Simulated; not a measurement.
## What DFT gives for CaCd$_{2}$Sb$_{2}$

```yaml
crystal:
  lattice:
    - [2.35350, 4.07638, 0.00000]
    - [-2.35350, 4.07638, 0.00000]
    - [0.00000, 0.00000, 7.69177]
  atoms:
    - { symbol: Cd, position: [0.33330, 0.33340, 0.62970] }
    - { symbol: Cd, position: [0.66670, 0.66660, 0.37030] }
    - { symbol: Sb, position: [0.33330, 0.33340, 0.23870] }
    - { symbol: Sb, position: [0.66670, 0.66660, 0.76130] }
    - { symbol: Ca, position: [0.00000, 0.00000, 0.00000] }
```

Single point with PBE, no spin polarisation. Cutoff 420 eV, PAW datasets, 8×8×5 Γ-centred k mesh, fermi-dirac filling (width 0.1 eV).

(1) Describe some of the short contacts.

(2) How is the charge shared?

(3) Is there a gap?

(4) Where is the largest force?

(5) What is the formation energy?

Origin: a database entry at a rescaled volume. Caveats: the gap is not wide against the smearing.

Results:

(1) Cd–Sb at 2.90 Å: least valence density 0.28 e/Å³ and ELF 0.35 there. Sb–Ca at 3.28 Å: least valence density 0.11 e/Å³ and ELF 0.11 there. Cd–Cd at 3.37 Å: least valence density 0.11 e/Å³ and ELF 0.17 there. These are pseudo-fields; inside the PAW spheres they differ from the all-electron ones.

(2) Bader charges in e: Ca +1.38, Cd +0.28, Sb -0.97. In the mean Ca gives up most and Sb takes most.

(3) Counting bands on this mesh leaves a gap of 0.12 eV, but it is narrow, so a finer mesh and a narrower smearing would have to settle it.

(4) The largest is on Sb3 (and as large on other atoms): 0.11 eV/Å, components (0.00, 0.00, -0.11). It makes 110° with the line to a nearest neighbour, Cd2 at 2.90 Å.

(5) -0.47 eV an atom against the elements' usual phases (free molecules for gases, crystals otherwise, with no correction for O₂ or N₂), so it is bound against them; other compounds may still compete. Relaxing would lower it.

Timing: the run behind this (5 atoms in its input) needed 61 s of wall time on one thread (processor not recorded). The program was a development build.
